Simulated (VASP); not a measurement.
# Self-consistent run: which mistake do these runs share?

Each of these inputs has the same fault, where another one for the same material works.

| Material | Functional | What happens |
|---|---|---|
| Hg, P2_1/m (no. 11) | LDA | stops |
| HfO₂, Pca2_1 (no. 29) | revPBE | stops |
| SnO₂, Cm (no. 8) | PBE | stops |
| InSe, R3m (no. 160) | TPSS | stops |
| HfSiO₄, Cm (no. 8) | revPBE | stops |
| ZnO, P3m1 (no. 156) | rSCAN | stops |
| AlCo, P4mm (no. 99) | LAK | stops |
| MnO, Fm-3m (no. 225) | r2SCAN+U | stops |

VASP's message in the first such case: «M_divide: can not subdivide 4 nodes by 3».

## Answer

k-point groups that do not divide the ranks. KPAR splits the MPI ranks into groups of one size, so it has to divide their number.

The input for Hg that works:

INCAR:
```
GGA = CA
ISMEAR = 1
SIGMA = 0.1
LWAVE = F
LCHARG = F
ISIF = 2
PREC = Accurate
LASPH = T
LREAL = F
ALGO = Normal
EDIFF = 1E-6
NELM = 120
GGA_COMPAT = F
ENCUT = 310
KPAR = 4
NBANDS = 22
ADDGRID = F
```

KPOINTS:
```
Automatic mesh
0
Gamma
  12 7 12
  0 0 0
```

POSCAR:
```
Hg
1.0
    3.4133030269      0.0000000000      0.0000000000
    0.0000000000      5.4991271400      0.0000000000
   -1.6998547957      0.0000000000      3.0694875463
Hg
2
Direct
    0.3484403100      0.7500000000      0.1957718400
    0.6597936200      0.2500000000      0.8207618600
```

Commands:
```
cat potpaw_LDA.64/Hg/POTCAR > POTCAR
mpirun -np 4 vasp_std > vasp.out
```

Changes against the working input:
```
- KPAR = 4
+ KPAR = 3
```

The faulty run was also given a lower NELM, to keep it short.
